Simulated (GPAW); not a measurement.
The system is TiNi.

```
CELL_PARAMETERS angstrom
2.98807 0.00000 0.00000
0.00000 2.98807 0.00000
0.00000 0.00000 2.98807
ATOMIC_POSITIONS crystal
Ni 0.00000 0.00000 0.00000
Ti 0.50000 0.50000 0.50000
```

The cell comes from a database or a generator and needn't be the stable form of this composition.

Base run:

```yaml
Program: GPAW 26.7.0
Functional: PBE
Potentials_or_basis: GPAW PAW data sets (gpaw-data 1.2.1), newer versions
Cutoff: 600 eV
Basis: pw
k_mesh: 9 × 9 × 9
Occupations: fermi-dirac, width 0.05 eV
Spin: collinear spin, ferromagnetic start
Starting_moments: "[1.0, 1.0] μB"
```

Its results: band gap on the k mesh none (metal or under the smearing width); pressure 3.5 GPa; net moment 0.00 μB per cell.

**Question.** The run is repeated on the same cell with these changes: potentials or basis from GPAW PAW data sets (gpaw-data 1.2.1), newer versions to SG15 ONCV 1.2; cutoff from 600 eV to 1100 eV. What comes out?

**Answer.** Band gap on the k mesh none (metal or under the smearing width); pressure 4.3 GPa; net moment 0.00 μB per cell.

Cost: of two timed runs behind this (PBE single point; inputs of 2 atoms), the shorter needed 77 s of wall time and the longer 2.3 min, on one thread of Arm Neoverse V1. The hosts were shared, so the times are rough.
